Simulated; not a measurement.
# LDA, PBE, PBEsol and r²SCAN on LaSb

```
La Sb
1.0
     0.00000    3.24500    3.24500
     3.24500    0.00000    3.24500
     3.24500    3.24500    0.00000
La Sb
1 1
Direct
  0.00000 0.00000 0.00000
  0.50000 0.50000 0.50000
```

Atom numbers follow the list: La1, Sb2.

The cell is COD entry 1537613, as deposited and not checked against the literature; nothing was relaxed.

No spin–orbit coupling, which matters for the heavy atoms here.

One fixed cell is solved with several functionals by frozen-core PAW, scalar-relativistically. A positive pressure means that the functional wants a larger cell.

The PAW files were made with PBE; their cores are remade for each functional.

Settings: a Γ-centred 10×10×10 k mesh, Fermi–Dirac smearing of 0.05 eV, cutoff 420 eV, no spin polarisation.

Cutoffs: PBE 420 eV, LDA 420 eV, PBEsol 420 eV, r²SCAN 500 eV.

| setting | P (GPa) | lowest level at Γ above −25 eV, from the valence-band top or, without a gap, the Fermi level (eV) |
| --- | --- | --- |
| PBE | 1.50 | -16.14 |
| LDA | ? | -16.08 |
| PBEsol | -0.95 | -16.08 |
| r²SCAN | 1.98 | ? |

Give the missing entry: row "r²SCAN", column "lowest level at Γ above −25 eV, from the valence-band top or, without a gap, the Fermi level (eV)".

-16.87.

Give the missing entry: row "LDA", column "P (GPa)".

-2.31.

Time and hardware: 4 timed runs behind this (inputs of 2 atoms) took 9.1 to 23 s of wall time each, on one thread (processor not recorded). The program was a development build.
